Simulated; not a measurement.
The system is SbAs.

```
Sb As
1.0
     2.03271    1.17359    3.71659
    -2.03271    1.17359    3.71659
     0.00000   -2.34718    3.71659
Sb As
1 1
Direct
  0.77090 0.77090 0.77090
  0.22910 0.22910 0.22910
```

The cell is a database's computed one.

```yaml
Program: an electronic-structure code
Task: relaxation of cell and atoms
Functional: PBE
Dispersion: D4
Potentials_or_basis: built-in PAW
Cutoff: "420 eV (not typed: the program's choice for these potentials)"
k_mesh: 8 × 8 × 8
Occupations: fermi-dirac, width 0.05 eV
Spin: no spin polarisation
```

At the start: volume 26.60 Å³/atom.

Problem. Where does the relaxation end?

Solution. It ends after 7 steps and the volume is 25.03 Å³/atom (-5.9 %); space group R3m (No. 160, to 0.05 Å).

The path:
```tsv
step	energy change (eV)	largest force (eV/Å)	volume (Å³)
1	0.0000	0.1646	53.20
2	-0.0139	0.1265	48.48
3	-0.0178	0.2552	48.62
4	-0.0309	0.0471	50.28
5	-0.0318	0.0014	50.08
6	-0.0318	0.0024	50.06
7	-0.0313	0.0025	50.06
```

Final structure:
```yaml
crystal:
  lattice:
    - [2.03024, 1.17216, 3.50587]
    - [-2.03024, 1.17216, 3.50587]
    - [0.00000, -2.34432, 3.50587]
  atoms:
    - { symbol: Sb, position: [0.76631, 0.76631, 0.76631] }
    - { symbol: As, position: [0.23369, 0.23369, 0.23369] }
```

Caveat: the plane-wave basis is chosen anew once the cell has moved, so the energies of steps on either side of that aren't comparable; pairwise dispersion overbinds metals, which lowers pressure and volume.

Timing: the PBE+D4 cell relaxation behind this (2 atoms in its input) took 24 s of wall time on 2 threads of Arm Neoverse V2, with a peak memory of 0.4 GiB. The command was `dft run input.yaml --threads 2 --pin off --max-ram 5632MiB --backend cpu --events-out ev --progress --plain --runs-dir out`. The host was shared, and the program was a development build.
